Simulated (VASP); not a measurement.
ScS:

```xyz
2
Lattice="0.0000 2.5830 2.5830 2.5830 0.0000 2.5830 2.5830 2.5830 0.0000" Properties=species:S:1:pos:R:3 pbc="T T T"
Sc    2.5830    2.5830    2.5830
S     0.0000    0.0000    0.0000
```

```yaml
Program: VASP 6.6.1
Task: relaxation of cell and atoms
Functional: B3LYP
Potentials_or_basis: VASP PAW PBE potentials, release 64 (Sc_sv, S)
Cutoff: 600 eV
k_mesh: 5 × 5 × 5
Occupations: fermi-dirac, width 0.05 eV
Spin: no spin polarisation
```

At the start: pressure 6.0 GPa; volume 17.23 Å³/atom.

Question: Where does the relaxation end?

Answer: Over 3 steps the energy falls by 17.1 meV/atom and the volume is 18.19 Å³/atom (+5.6 %); space group Fm-3m (No. 225, to 0.05 Å).

The path:
```csv
step,energy change (eV),largest force (eV/Å),pressure (GPa),volume (Å³)
1,0.0000,0.0000,6.03,34.47
2,-0.0180,0.0000,-3.55,37.80
3,-0.0343,0.0000,-0.02,36.38
```

Final structure:
```cif
data_structure
_symmetry_space_group_name_H-M 'P 1'
_symmetry_Int_Tables_number 1
_cell_length_a 3.7194
_cell_length_b 3.7194
_cell_length_c 3.7194
_cell_angle_alpha 60.000
_cell_angle_beta 60.000
_cell_angle_gamma 60.000
_cell_volume 36.38
loop_
_atom_site_label
_atom_site_type_symbol
_atom_site_fract_x
_atom_site_fract_y
_atom_site_fract_z
_atom_site_occupancy
Sc1 Sc 0.50000 0.50000 0.50000 1
S1 S 0.00000 0.00000 0.00000 1
```

Caveat: the k mesh is coarse (spacing up to 0.42 Å⁻¹), so the values aren't converged, least of all with exact exchange; the PAW data sets were made with another functional, which shifts forces and pressure a little.

Time and hardware: the B3LYP cell relaxation behind this (2 atoms in its input) took 19 min on one MPI rank of Intel Xeon Platinum 8488C (Sapphire Rapids). Command: `mpirun -np 1 vasp_std > vasp.out`. The host was shared with other jobs.
